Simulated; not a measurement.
# CdS (Greenockite): equation of state with B88-PBE

CdS (Greenockite):

```
CELL_PARAMETERS angstrom
4.15000 0.00000 0.00000
-2.07500 3.59401 0.00000
0.00000 0.00000 6.73700
ATOMIC_POSITIONS crystal
Cd 0.66667 0.33333 0.50000
Cd 0.33333 0.66667 0.00000
S 0.66667 0.33333 0.87500
S 0.33333 0.66667 0.37500
```

```
Program             : unnamed code
Task                : equation of state
Functional          : B88-PBE
Potentials or basis : all-electron LAPW, non-relativistic
Basis error allowed : 0.0005 eV/atom
k mesh              : 7 × 7 × 4
Occupations         : tetrahedron
Spin                : collinear spin, ferrimagnetic start
Starting moments    : [0.5, -0.25, 0.0, 0.0] μB
```

```
Equilibrium volume                        : 26.90 Å³/atom (rough: see the caveat)
Bulk modulus at fixed shape and positions : 52 GPa (rough)
```

Energy against volume, from the lowest point:
```csv
volume (Å³/atom),energy (meV/atom)
23.614,81.64
24.116,56.26
24.618,36.25
25.121,21.07
25.623,10.24
26.126,3.35
26.628,0.00
```

All runs of the series together: 9 min on 2 threads of Arm Neoverse V2, with other jobs on the host.

Caveat: the minimum lies near or beyond the end of the volumes run; the cell was scaled at fixed shape and fractional positions, which overstates the stiffness of a crystal with free parameters, most of all of layers and chains; relativity is left out, which matters for the heavier elements; with tetrahedron occupations forces and stress needn't match the slope of the energy; the starting moments weren't kept.
